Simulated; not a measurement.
# SrCu4As2: one cell, many SCF starts

Is SrCu4As2 magnetic at this level, in which order, and do all starts find it? Single-point runs from several starts follow. The cell (7 atoms) is SrCu₄As₂ in its deposited structure (space group R-3m). Source: COD entry 1521016, which need not be the ambient phase.

Computed with an electronic-structure code (DFT PBE+U, PAW, plane waves, scalar-relativistic; U − J = 3.7 eV on Cu d, unless a step's input says otherwise).

## 1. The system as given

It takes space group R-3m (No. 166, trigonal). The conventional cell has a = 4.203 Å, b = 4.203 Å, c = 23.452 Å, α = 90.00°, β = 90.00°, γ = 120.00°. Around Sr (site symmetry -3m) lie 6 As at 3.15 Å and 8 Cu at 3.36 to 3.46 Å. As (site symmetry 3m) is surrounded by 7 Cu at 2.44 to 2.78 Å and 3 Sr at 3.15 Å. Cu (site symmetry 3m) has 4 As at 2.44 to 2.78 Å and 6 Cu at 2.59 to 2.66 Å as nearest neighbours. Cu (site symmetry 3m) is surrounded by 3 As at 2.47 Å and 3 Cu at 2.59 Å.

Coordinates:

```xyz
7
Lattice="2.1015 1.2133 7.8173 -2.1015 1.2133 7.8173 0.0000 -2.4266 7.8173" Properties=species:S:1:pos:R:3 pbc="T T T"
Sr    0.0000    0.0000    0.0000
As    0.0000    0.0000    5.8020
As    0.0000    0.0000   17.6500
Cu    0.0000    0.0000    3.3630
Cu    0.0000    0.0000   20.0890
Cu    0.0000    0.0000   10.2837
Cu    0.0000    0.0000   13.1683
```

Labels such as Cu7 number the atoms in the order of the input file.

The first starts: parallel moments, plain SCF; opposed moments +--+, plain SCF; no spin polarisation; spin on, no moments given (the program may seed its own), plain SCF; opposed moments ++--, plain SCF. What is tried next depends on their ends.

“Plain SCF” means no search for lower states. 

The total moment includes the space between the atomic spheres.

## 2. Parallel moments, plain SCF

input.yaml reads:

```yaml
crystal:
  lattice:
    - [2.10149897, 1.21330099, 7.81733]
    - [-2.10149897, 1.21330099, 7.81733]
    - [0.0, -2.42660199, 7.81733]
  atoms:
    - { symbol: Sr, position: [0.0, 0.0, 0.0] }
    - { symbol: As, position: [0.2474, 0.2474, 0.2474] }
    - { symbol: As, position: [0.7526, 0.7526, 0.7526] }
    - { symbol: Cu, position: [0.1434, 0.1434, 0.1434], spin: 1.0 }
    - { symbol: Cu, position: [0.8566, 0.8566, 0.8566], spin: 1.0 }
    - { symbol: Cu, position: [0.4385, 0.4385, 0.4385], spin: 1.0 }
    - { symbol: Cu, position: [0.5615, 0.5615, 0.5615], spin: 1.0 }
magnetization:
  spin_polarized: true
hamiltonian:
  xc: pbe
  pseudopotentials: { kind: paw }
  hubbard: { sites: [{ species: Cu, l: d, u_eff: 3.7 }] }
basis:
  ecutwfc: 420
kpoints:
  mp_grid: { grid: [5, 5, 5] }
scf:
  occupations: { method: fermi_dirac, width: 0.03 }
  lower_state_search: "off"
output:
  forces: true
  stress: true
```

Log, cut to the lines that bear on the results:

```text
basis.fft_grid_basis auto: the FFT boxes are laid along the combinations [[1, 0, -1], [0, 1, -1], [0, 0, 1]] of the cell's own vectors, 4.203, 4.203 and 8.185 Å long. The dense box has 30×30×60 points. Along the cell's own vectors, as sized, it would have 60×60×60, 4.00 times as many. [...]
Sr: projections on atomic orbitals take those of the free atom [Ar 3d10] 4s2 4p6 5s2, of charge +0.00 (hamiltonian.pseudopotentials.projection_atoms); the dataset's partial waves leave at most 2.8e-6 of an orbital's norm unspanned inside its sphere
As: projections on atomic orbitals take those of the free atom [Ar] 3d10 4s2 4p3, of charge +0.00 (hamiltonian.pseudopotentials.projection_atoms); the dataset's partial waves leave at most 1.7e-6 of an orbital's norm unspanned inside its sphere
Cu: projections on atomic orbitals take those of the free atom [Ne] 3s2 3p6 3d10 4s1, of charge +0.00 (hamiltonian.pseudopotentials.projection_atoms); the dataset's partial waves leave at most 2.0e-6 of an orbital's norm unspanned inside its sphere
[...]
Pseudopotentials: kind: paw
Pseudopotential: Sr, paw, valence charge 10, recommended cutoff 420 eV (normal), Sr.paw
Pseudopotential: As, paw, valence charge 15, recommended cutoff 420 eV (normal), As.paw
Pseudopotential: Cu, paw, valence charge 19, recommended cutoff 420 eV (normal), Cu.paw
Functional definition: PBE
[...]
Crystal: 7 atoms, lattice volume = 119.593 Å³
[...]
WARN: the starting moments were not kept: the SCF closed with an absolute magnetisation of 1.3e-5 μB, where they sum to 4 μB in size (4 sites). That is at most 0.1 of that sum. Measured as dr2_m measures the in/out step, that magnetisation stands 8.9e-12 eV from none, at or under the [...]
the last iteration of the SCF fills more bands at one k-point than at another: 56 at σ=↑ k=0 and 59 at σ=↑ k=8; 56 at σ=↓ k=0 and 59 at σ=↓ k=8 (a band counts as filled where it holds over half of its capacity, the bands of one level by their mean; [...]
SCF converged after 18 iterations
Magnetization: 0.0000 μB (58.0000 up, 58.0000 down)
Absolute magnetization: 0.0000 μB (∫|ρ↑−ρ↓|, with the PAW one-centre terms)
Spin contamination: 0.0000 ħ² per cell (⟨S²⟩ above its minimum at these occupations)
[...]
Free energy (F): -39758.286948 eV
[...]
E sigma→0 (E₀):  -39758.285841 eV
Entropy (-TS):   -0.002213 eV (-0.316 meV/atom)
Fermi energy:    13.021785 eV
[...]
--- Forces (eV/Å), atoms counted from 1 ---
  atom   1  Sr     0.00000000    -0.00000000     0.00000000
  atom   2  As     0.00000000    -0.00000000     0.35132750
  atom   3  As     0.00000000     0.00000000    -0.35132750
  atom   4  Cu     0.00000000     0.00000000    -0.03719159
  atom   5  Cu     0.00000000    -0.00000000     0.03719159
  atom   6  Cu     0.00000000    -0.00000000     0.02785856
  atom   7  Cu     0.00000000     0.00000000    -0.02785856
[...]
--- Stress (GPa, compression-positive) ---
        1.534823      -0.000000       0.000000
       -0.000000       1.534823      -0.000000
        0.000000      -0.000000       2.448016
  P = ⅓ Tr σ = 1.8392 GPa (18.392 kbar)
Occupation matrices written to <dir>
```

Wall time 17 s (2 threads of an x86-64 CPU, shared host); peak memory 0.72 GiB.

End: non-magnetic, no gap on the k-mesh.

## 3. Opposed moments +--+, plain SCF

Edit input.yaml of step 2 so:

```diff
@@ -10,4 +10,4 @@
     - { symbol: Cu, position: [0.1434, 0.1434, 0.1434], spin: 1.0 }
-    - { symbol: Cu, position: [0.8566, 0.8566, 0.8566], spin: 1.0 }
-    - { symbol: Cu, position: [0.4385, 0.4385, 0.4385], spin: 1.0 }
+    - { symbol: Cu, position: [0.8566, 0.8566, 0.8566], spin: -1.0 }
+    - { symbol: Cu, position: [0.4385, 0.4385, 0.4385], spin: -1.0 }
     - { symbol: Cu, position: [0.5615, 0.5615, 0.5615], spin: 1.0 }
```

Log, cut to the lines that bear on the results:

```text
[... 17 lines as in an earlier run ...]
Symmetry: 6 space group operations
Space group: R3m (ITA 160), of the structure as read, at distance tolerance 4.9e-5 Å
Magnetic group: BNS 166.99 (UNI 1329), of the structure as read, at distance tolerance 4.9e-5 Å
k-points: 19 of 125 (time reversal used)
[... 8 lines as in an earlier run ...]
Starting moments: Σ|m| = 4 μB on 4 of 7 sites
Starting magnetic order: antiferromagnet; an inversion exchanges its spin sublattices: spin-degenerate at every k-point
[... 2 lines as in an earlier run ...]
SCF iter   1: F=—  HF=-39771.904119 eV  |F-HF|=—  |Δ(HF+E_count)|=         —  Δρ=1.73e-1 (↑1.73e-1 ↓1.73e-1)  dr2=1.86e2  dr2_m=1.37e0  M=-0.000 μB ∫|m|=2.502 μB  β_m=0.30  ethr=3.10e-3  ⟨swp⟩=6.7  Hψ=12047  notcnv=0  defer=43
[...]
[... 1 line as in an earlier run ...]
[...]
spin=Collinear: Resta preconditioning applied to the charge; magnetization (m = ρ↑ − ρ↓) channel mixes plain (no charge-response kernel on spin).
[...]
spin-set hold released at iteration 6 (site moments contracting): the magnetisation degrees of freedom join the quasi-Newton model from the next iteration; the mixer history was flushed
[...]
SCF iter  18: F=-39758.286948 eV  HF=-39758.286948 eV  |F-HF|=4.84e-9  |Δ(HF+E_count)|=   4.15e-9  Δρ=1.22e-6 (↑1.22e-6 ↓1.04e-6)  dr2=4.15e-9  dr2_m=4.42e-11  M=0.000 μB ∫|m|=0.000 μB  ethr=2.14e-11  ⟨swp⟩=2.0  Hψ=6950  notcnv=0
WARN: the starting moments were not kept: the SCF closed with an absolute magnetisation of 1.4e-5 μB, where they sum to 4 μB in size (4 sites). That is at most 0.1 of that sum. Measured as dr2_m measures the in/out step, that magnetisation stands 1.4e-11 eV from none, at or under the [...]
[... 1 line as in an earlier run ...]
[...]
SCF converged after 18 iterations
Magnetization: 0.0000 μB (58.0000 up, 58.0000 down)
Absolute magnetization: 0.0000 μB (∫|ρ↑−ρ↓|, with the PAW one-centre terms)
Spin contamination: 0.0000 ħ² per cell (⟨S²⟩ above its minimum at these occupations)
[...]
Free energy (F): -39758.286948 eV
[...]
E sigma→0 (E₀):  -39758.285841 eV
Entropy (-TS):   -0.002213 eV (-0.316 meV/atom)
Fermi energy:    13.021792 eV
[... 31 lines left out: energy terms, forces, stress ...]
Occupation matrices written to <dir>
```

Run time: 33 s. Hardware: 2 threads of an x86-64 CPU, shared host; peak memory 0.68 GiB.

Nothing new: the 18 iterations lead to the state found in step 2 (non-magnetic).

## 4. No spin polarisation

Edit input.yaml of step 3 so:

```diff
@@ -9,8 +9,6 @@
     - { symbol: As, position: [0.7526, 0.7526, 0.7526] }
-    - { symbol: Cu, position: [0.1434, 0.1434, 0.1434], spin: 1.0 }
-    - { symbol: Cu, position: [0.8566, 0.8566, 0.8566], spin: -1.0 }
-    - { symbol: Cu, position: [0.4385, 0.4385, 0.4385], spin: -1.0 }
-    - { symbol: Cu, position: [0.5615, 0.5615, 0.5615], spin: 1.0 }
-magnetization:
-  spin_polarized: true
+    - { symbol: Cu, position: [0.1434, 0.1434, 0.1434] }
+    - { symbol: Cu, position: [0.8566, 0.8566, 0.8566] }
+    - { symbol: Cu, position: [0.4385, 0.4385, 0.4385] }
+    - { symbol: Cu, position: [0.5615, 0.5615, 0.5615] }
 hamiltonian:
```

Log, cut to the lines that bear on the results:

```text
[... 16 lines as in an earlier run ...]
Bands: 65, of which v1, the nominal top of the filled ones, is band 58 counted from 1 (57 counted from 0)
[... 10 lines as in an earlier run ...]
[...]
[... 2 lines as in an earlier run ...]
SCF iter   1: F=—  HF=-39763.719725 eV  |F-HF|=—  |Δ(HF+E_count)|=         —  Δρ=1.60e-1  dr2=4.52e1  ethr=3.10e-3  ⟨swp⟩=6.9  Hψ=5284  notcnv=0
[...]
SCF iter  13: F=-39758.286948 eV  HF=-39758.286948 eV  |F-HF|=6.98e-9  |Δ(HF+E_count)|=   3.83e-8  Δρ=3.94e-6  dr2=1.99e-8  ethr=8.62e-11  ⟨swp⟩=4.7  Hψ=4362  notcnv=0
the last iteration of the SCF fills more bands at one k-point than at another: 56 at k=0 and 59 at k=8 (a band counts as filled where it holds over half of its capacity, the bands of one level by their mean; [...]
SCF converged after 13 iterations
Free energy (F): -39758.286948 eV
[...]
E sigma→0 (E₀):  -39758.285841 eV
Entropy (-TS):   -0.002213 eV (-0.316 meV/atom)
Fermi energy:    13.021796 eV
[... 31 lines left out: energy terms, forces, stress ...]
Occupation matrices written to <dir>
```

Run time: 5.7 s. Hardware: 2 threads of an x86-64 CPU, shared host; peak memory 0.62 GiB.

This is the state of step 2 again (non-magnetic), after 13 iterations.

## 5. Spin on, no moments given (the program may seed its own), plain SCF

Edit input.yaml of step 4 so:

```diff
@@ -27 +27,3 @@
   stress: true
+magnetization:
+  spin_polarized: true
```

Log, cut to the lines that bear on the results:

```text
[... 16 lines as in an earlier run ...]
Bands: 70, of which v1, the nominal top of the filled ones, is band 58 counted from 1 (57 counted from 0)
[... 10 lines as in an earlier run ...]
[...]
[... 2 lines as in an earlier run ...]
SCF iter   1: F=—  HF=-39764.543909 eV  |F-HF|=—  |Δ(HF+E_count)|=         —  Δρ=8.49e-2 (↑8.49e-2 ↓8.49e-2)  dr2=5.43e1  dr2_m=0.00e0  M=0.000 μB ∫|m|=0.000 μB  β_m=0.30  ethr=3.10e-3  ⟨swp⟩=7.0  Hψ=5747  notcnv=0  defer=8
[...]
[... 1 line as in an earlier run ...]
[...]
[... 1 line as in an earlier run ...]
[...]
SCF iter  16: F=-39758.286948 eV  HF=-39758.286948 eV  |F-HF|=5.13e-9  |Δ(HF+E_count)|=   2.89e-8  Δρ=3.65e-6 (↑3.65e-6 ↓3.65e-6)  dr2=5.90e-8  dr2_m=0.00e0  M=0.000 μB ∫|m|=0.000 μB  ethr=8.62e-11  ⟨swp⟩=4.0  Hψ=4283  notcnv=0
[... 1 line as in an earlier run ...]
[...]
SCF converged after 16 iterations
Magnetization: 0.0000 μB (58.0000 up, 58.0000 down)
Absolute magnetization: 0.0000 μB (∫|ρ↑−ρ↓|)
Spin contamination: 0.0000 ħ² per cell (⟨S²⟩ above its minimum at these occupations)
Per-site moments (μB) at R_I (Å): [(0.0, 1.3011653415452034), (0.0, 1.0060903710000002), (0.0, 1.0060903709999989), (0.0, 1.0060903710000002), (0.0, 1.0060903709999989), (0.0, 1.0181192171829663), (0.0, 1.0181192171829663)]
Free energy (F): -39758.286948 eV
[...]
E sigma→0 (E₀):  -39758.285841 eV
Entropy (-TS):   -0.002213 eV (-0.316 meV/atom)
Fermi energy:    13.021785 eV
[... 31 lines left out: energy terms, forces, stress ...]
Occupation matrices written to <dir>
```

It took 8.1 s on 2 threads of an x86-64 CPU, shared host; peak memory 0.72 GiB.

This is the state of step 2 again (non-magnetic), after 16 iterations.

## 6. Opposed moments ++--, plain SCF

Edit input.yaml of step 5 so:

```diff
@@ -9,6 +9,8 @@
     - { symbol: As, position: [0.7526, 0.7526, 0.7526] }
-    - { symbol: Cu, position: [0.1434, 0.1434, 0.1434] }
-    - { symbol: Cu, position: [0.8566, 0.8566, 0.8566] }
-    - { symbol: Cu, position: [0.4385, 0.4385, 0.4385] }
-    - { symbol: Cu, position: [0.5615, 0.5615, 0.5615] }
+    - { symbol: Cu, position: [0.1434, 0.1434, 0.1434], spin: 1.0 }
+    - { symbol: Cu, position: [0.8566, 0.8566, 0.8566], spin: 1.0 }
+    - { symbol: Cu, position: [0.4385, 0.4385, 0.4385], spin: -1.0 }
+    - { symbol: Cu, position: [0.5615, 0.5615, 0.5615], spin: -1.0 }
+magnetization:
+  spin_polarized: true
 hamiltonian:
@@ -27,3 +29 @@
   stress: true
-magnetization:
-  spin_polarized: true
```

Log, cut to the lines that bear on the results:

```text
[... 29 lines as in an earlier run ...]
Starting moments: Σ|m| = 4 μB on 4 of 7 sites
Starting magnetic order: compensated ferrimagnet; no operation exchanges its spin sublattices
[... 2 lines as in an earlier run ...]
SCF iter   1: F=—  HF=-39771.962930 eV  |F-HF|=—  |Δ(HF+E_count)|=         —  Δρ=1.90e-1 (↑1.59e-1 ↓1.90e-1)  dr2=1.93e2  dr2_m=1.45e0  M=0.916 μB ∫|m|=2.640 μB  β_m=0.30  ethr=3.10e-3  ⟨swp⟩=6.7  Hψ=11994  notcnv=0  defer=35
[...]
[... 1 line as in an earlier run ...]
[...]
spin-set hold released at iteration 6 (site moments contracting): the magnetisation degrees of freedom join the quasi-Newton model from the next iteration; the mixer history was flushed
[...]
SCF iter  17: F=-39758.286948 eV  HF=-39758.286948 eV  |F-HF|=2.26e-9  |Δ(HF+E_count)|=   9.92e-9  Δρ=1.79e-6 (↑1.79e-6 ↓1.47e-6)  dr2=1.21e-8  dr2_m=1.14e-10  M=-0.000 μB ∫|m|=0.000 μB  ethr=8.62e-11  ⟨swp⟩=4.0  Hψ=7991  notcnv=0
WARN: the starting moments were not kept: the SCF closed with an absolute magnetisation of 2.7e-5 μB, where they sum to 4 μB in size (4 sites). That is at most 0.1 of that sum. Measured as dr2_m measures the in/out step, that magnetisation stands 3.4e-11 eV from none, at or under the [...]
[... 1 line as in an earlier run ...]
[...]
SCF converged after 17 iterations
Magnetization: -0.0000 μB (58.0000 up, 58.0000 down)
Absolute magnetization: 0.0000 μB (∫|ρ↑−ρ↓|, with the PAW one-centre terms)
Spin contamination: 0.0000 ħ² per cell (⟨S²⟩ above its minimum at these occupations)
[...]
Free energy (F): -39758.286948 eV
[...]
E sigma→0 (E₀):  -39758.285841 eV
Entropy (-TS):   -0.002213 eV (-0.316 meV/atom)
Fermi energy:    13.021787 eV
[... 31 lines left out: energy terms, forces, stress ...]
Occupation matrices written to <dir>
```

Wall time 11 s (2 threads of an x86-64 CPU, shared host); peak memory 0.73 GiB.

This is the state of step 2 again (non-magnetic), after 17 iterations.

## 7. Parallel moments scaled by 0.2, plain SCF

Edit input.yaml of step 6 so:

```diff
@@ -9,6 +9,6 @@
     - { symbol: As, position: [0.7526, 0.7526, 0.7526] }
-    - { symbol: Cu, position: [0.1434, 0.1434, 0.1434], spin: 1.0 }
-    - { symbol: Cu, position: [0.8566, 0.8566, 0.8566], spin: 1.0 }
-    - { symbol: Cu, position: [0.4385, 0.4385, 0.4385], spin: -1.0 }
-    - { symbol: Cu, position: [0.5615, 0.5615, 0.5615], spin: -1.0 }
+    - { symbol: Cu, position: [0.1434, 0.1434, 0.1434], spin: 0.2 }
+    - { symbol: Cu, position: [0.8566, 0.8566, 0.8566], spin: 0.2 }
+    - { symbol: Cu, position: [0.4385, 0.4385, 0.4385], spin: 0.2 }
+    - { symbol: Cu, position: [0.5615, 0.5615, 0.5615], spin: 0.2 }
 magnetization:
```

Log, cut to the lines that bear on the results:

```text
[... 16 lines as in an earlier run ...]
Bands: 71, of which v1, the nominal top of the filled ones, is band 58 counted from 1 (57 counted from 0)
[... 12 lines as in an earlier run ...]
Starting moments: Σ|m| = 0.8 μB on 4 of 7 sites
[... 2 lines as in an earlier run ...]
SCF iter   1: F=—  HF=-39771.783666 eV  |F-HF|=—  |Δ(HF+E_count)|=         —  Δρ=1.60e-1 (↑1.60e-1 ↓1.51e-1)  dr2=1.56e2  dr2_m=4.40e-2  M=0.460 μB ∫|m|=0.566 μB  β_m=0.30  ethr=3.10e-3  ⟨swp⟩=7.1  Hψ=11948  notcnv=0  defer=3
[...]
[... 1 line as in an earlier run ...]
[...]
spin-set hold released at iteration 6 (site moments contracting): the magnetisation degrees of freedom join the quasi-Newton model from the next iteration; the mixer history was flushed
[...]
SCF iter  18: F=-39758.286948 eV  HF=-39758.286948 eV  |F-HF|=2.94e-8  |Δ(HF+E_count)|=   4.84e-8  Δρ=2.60e-6 (↑2.60e-6 ↓2.56e-6)  dr2=3.44e-8  dr2_m=1.44e-12  M=0.000 μB ∫|m|=0.000 μB  ethr=8.62e-11  ⟨swp⟩=4.0  Hψ=7741  notcnv=0
WARN: the starting moments were not kept: the SCF closed with an absolute magnetisation of 3.1e-6 μB, where they sum to 0.8 μB in size (4 sites). That is at most 0.1 of that sum. Measured as dr2_m measures the in/out step, that magnetisation stands 5.4e-13 eV from none, at or under the [...]
[... 1 line as in an earlier run ...]
[...]
SCF converged after 18 iterations
Magnetization: 0.0000 μB (58.0000 up, 58.0000 down)
Absolute magnetization: 0.0000 μB (∫|ρ↑−ρ↓|, with the PAW one-centre terms)
Spin contamination: 0.0000 ħ² per cell (⟨S²⟩ above its minimum at these occupations)
[...]
Free energy (F): -39758.286948 eV
[...]
E sigma→0 (E₀):  -39758.285841 eV
Entropy (-TS):   -0.002213 eV (-0.316 meV/atom)
Fermi energy:    13.021797 eV
[... 31 lines left out: energy terms, forces, stress ...]
Occupation matrices written to <dir>
```

Wall time 13 s (2 threads of an x86-64 CPU, shared host); peak memory 0.71 GiB.

This is the state of step 2 again (non-magnetic), after 18 iterations.

## 8. Moments +-+- scaled by 0.5, plain SCF

Edit input.yaml of step 7 so:

```diff
@@ -9,6 +9,6 @@
     - { symbol: As, position: [0.7526, 0.7526, 0.7526] }
-    - { symbol: Cu, position: [0.1434, 0.1434, 0.1434], spin: 0.2 }
-    - { symbol: Cu, position: [0.8566, 0.8566, 0.8566], spin: 0.2 }
-    - { symbol: Cu, position: [0.4385, 0.4385, 0.4385], spin: 0.2 }
-    - { symbol: Cu, position: [0.5615, 0.5615, 0.5615], spin: 0.2 }
+    - { symbol: Cu, position: [0.1434, 0.1434, 0.1434], spin: 0.5 }
+    - { symbol: Cu, position: [0.8566, 0.8566, 0.8566], spin: -0.5 }
+    - { symbol: Cu, position: [0.4385, 0.4385, 0.4385], spin: 0.5 }
+    - { symbol: Cu, position: [0.5615, 0.5615, 0.5615], spin: -0.5 }
 magnetization:
```

Log, cut to the lines that bear on the results:

```text
[... 29 lines as in an earlier run ...]
Starting moments: Σ|m| = 2 μB on 4 of 7 sites
Starting magnetic order: antiferromagnet; an inversion exchanges its spin sublattices: spin-degenerate at every k-point
[... 2 lines as in an earlier run ...]
SCF iter   1: F=—  HF=-39771.888505 eV  |F-HF|=—  |Δ(HF+E_count)|=         —  Δρ=1.60e-1 (↑1.60e-1 ↓1.60e-1)  dr2=1.64e2  dr2_m=3.59e-1  M=-0.000 μB ∫|m|=1.215 μB  β_m=0.30  ethr=3.10e-3  ⟨swp⟩=6.8  Hψ=11914  notcnv=0  defer=18
[...]
[... 1 line as in an earlier run ...]
[...]
[... 1 line as in an earlier run ...]
[...]
spin-set hold released at iteration 6 (site moments contracting): the magnetisation degrees of freedom join the quasi-Newton model from the next iteration; the mixer history was flushed
[...]
SCF iter  16: F=-39758.286948 eV  HF=-39758.286948 eV  |F-HF|=1.88e-8  |Δ(HF+E_count)|=   1.50e-8  Δρ=2.05e-6 (↑2.05e-6 ↓2.05e-6)  dr2=1.30e-8  dr2_m=8.64e-11  M=0.000 μB ∫|m|=0.000 μB  ethr=2.91e-11  ⟨swp⟩=2.0  Hψ=7398  notcnv=0
WARN: the starting moments were not kept: the SCF closed with an absolute magnetisation of 1.7e-5 μB, where they sum to 2 μB in size (4 sites). That is at most 0.1 of that sum. Measured as dr2_m measures the in/out step, that magnetisation stands 2.6e-11 eV from none, at or under the [...]
[... 1 line as in an earlier run ...]
[...]
SCF converged after 16 iterations
Magnetization: 0.0000 μB (58.0000 up, 58.0000 down)
Absolute magnetization: 0.0000 μB (∫|ρ↑−ρ↓|, with the PAW one-centre terms)
Spin contamination: 0.0000 ħ² per cell (⟨S²⟩ above its minimum at these occupations)
[...]
Free energy (F): -39758.286948 eV
[...]
E sigma→0 (E₀):  -39758.285841 eV
Entropy (-TS):   -0.002213 eV (-0.316 meV/atom)
Fermi energy:    13.021797 eV
[... 31 lines left out: energy terms, forces, stress ...]
Occupation matrices written to <dir>
```

It took 28 s on 2 threads of an x86-64 CPU, shared host; peak memory 0.67 GiB.

The run ends in the same state as step 2 (non-magnetic); it took 16 iterations.

[end of part 1 of 2]
